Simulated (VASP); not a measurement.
Runs of VASP 6.6.1 on Mg3Si2H4O9 (Lizardite-1T). Symmetry: P31m, No. 157, trigonal system. The conventional cell has a = 5.326 Å, b = 5.326 Å, c = 7.288 Å, α = 90.00°, β = 90.00°, γ = 120.00°. Mg (site symmetry m) has 6 O at 2.02 to 2.15 Å as nearest neighbours. Si (site symmetry 3) has 4 O at 1.60 to 1.66 Å as nearest neighbours. Around H (site symmetry m) lie 1 O at 0.97 Å. H (site symmetry 3m) has 1 O at 0.96 Å as nearest neighbours. Around O (site symmetry 3) lie 1 Si at 1.60 Å. O (site symmetry m) has 2 Si at 1.66 Å as nearest neighbours. O (site symmetry m) has 1 H at 0.97 Å as nearest neighbours. Around O (site symmetry 3m) lie 1 H at 0.96 Å. The cell comes from a database or a generator and needn't be the stable form of this composition.

```tsv
task	level	potentials or basis	cell	gap on the mesh (eV)	pressure (GPa)	largest force (eV/Å)
single point	PBE	VASP PAW PBE potentials, release 64 (Mg, Si, H, O)	ions relaxed at fixed cell	4.33	2.3	0.13
electric field gradients	LDA	VASP PAW LDA potentials, release 64 (Mg, Si, H, O)	as given	4.05	-5.0	0.80
electric field gradients	PBE	VASP PAW PBE potentials, release 64 (Mg, Si, H, O)	as given	(a)	4.5	20.19
electric field gradients	r2SCAN	VASP PAW PBE potentials, release 64 (Mg, Si, H, O)	as given	4.94	-2.6	(b)
```

Alike in all rows: no spin polarisation; k mesh 5 × 5 × 3; cutoff (eV) 520; smearing fermi-dirac 0.02 eV.

Question: Fill in the values left out.

Answer: (a) 4.00; (b) 0.37.

Caveats: an odd mesh through Γ misses points on the zone boundary, where band edges often lie (some runs); forces of over 1 eV/Å show positions far from the minimum, so gaps and moduli don't describe the material at rest (some runs); the PAW data sets were made with another functional, which shifts forces and pressure a little (some runs).

Run times: 4 timed runs behind this (inputs of 18 atoms) took 84 s to 5.3 min of wall time each, on one MPI rank of Intel Xeon 6975P-C (Granite Rapids). Among them: PBE single point, 92 s. Launch command: `mpirun -np 1 vasp_std > vasp.out`. The hosts were shared with other jobs.
